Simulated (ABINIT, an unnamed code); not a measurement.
How far PBE, PBE0, PBEsol miss the measured band gap

Computed band gap (eV) beside measured values. Gaps hold for the cell as given (a database cell, not always the measured one). They are the smaller of the mesh's gap and, where one was run, the band path's. † marks indirect gaps read on the mesh alone; where an edge lies between its points they come out too high, by up to a few tenths of an eV. Brackets give the space group and the cell's volume in Å³ per atom. Spin polarisation and spin-orbit coupling are off unless named.

- PBE: unnamed code (all-electron LAPW, scalar-relativistic); k meshes of 512 to 1331 points
- PBE0: unnamed code (PAW datasets made for the crystal); cutoffs 200 to 600 eV; k meshes of 216 to 1000 points
- PBEsol: unnamed code (all-electron LAPW, scalar-relativistic) for Si, SiC, GaP, C, MgO; ABINIT (PseudoDojo NC SR PBEsol v0.4.1 standard) for BAs; cutoff 1034 eV for plane waves; k meshes of 512 to 1331 points

```csv
crystal,measured,T (K),source,PBE,PBE0,PBEsol
Si (Fd-3m; 20.16),1.1,-,[1],0.63†,1.95†,0.52†
BAs (F-43m; 13.63),2.02,300,[2],1.19†,2.61†,1.11†
SiC (F-43m; 10.35),2.4,-,[3],1.36†,2.95†,1.24†
GaP (F-43m; 20.24),2.34,10,[4],1.64†,2.96†,1.52†
C (Fd-3m; 5.67),5.5,-,[5],4.18†,6.07†,4.04†
MgO (Fm-3m; 9.22),7.83,-,[6],4.86,7.36,4.76
```

Measured values as reported or quoted in: [1] arxiv:1111.5263. [2] arxiv:1911.04914. [3] pmc:7200658, doi:10.1038/s41598-020-64415-4. [4] arxiv:1810.01194. [5] arxiv:1902.02958. [6] arxiv:0908.1581. A dash under T means that the source gives none. Most values rest on one paper, and a large miss can be the paper's sample or method. Measured gaps of wide-gap crystals can be optical edges, which lie under the fundamental gap.

Problem. Which level comes closest to experiment over this set, and how do the others err?

Solution. PBE0 comes closest. Mean absolute errors: PBE0 0.61, PBE 1.22, PBEsol 1.33 eV; mean signed errors: PBE -1.22, PBE0 +0.45, PBEsol -1.33 eV. The worst miss is PBEsol on MgO (-3.07 eV). PBE, PBEsol: semilocal functionals lack the derivative discontinuity, so their gaps mostly come out too small. PBE0: its share of exact exchange is more than these crystals' screening lets through (the value errs the other way in MgO). The runs are for a static lattice, while the measurements hold temperature and zero-point motion. No column holds spin-orbit coupling, which bears on the band edges of BAs. Exact exchange on meshes of this size isn't fully converged. Columns can differ in programs, potentials, basis sets, cutoffs, meshes, task and smearing within a row, which adds scatter of its own. Where several set-ups ran one level, the entry is one near their median; a run lay far from it for MgO, BAs.

Cost: timed runs behind this (inputs of 2 atoms), wall time on one thread of various AMD EPYC, Arm Neoverse and Intel Xeon processors. Among them: PBEsol single point in the unnamed code (3 runs), 4.8 to 13 s each; PBE band structure in the unnamed code, 6.3 s; PBE single point in the unnamed code (4 runs), 3 to 20 s each; PBEsol elastic-constant run in the unnamed code, 37 s; PBE0 single point in the unnamed code (6 runs), 18 s to 23 min each. The hosts were shared, so the times are rough. The unnamed code was a development build.
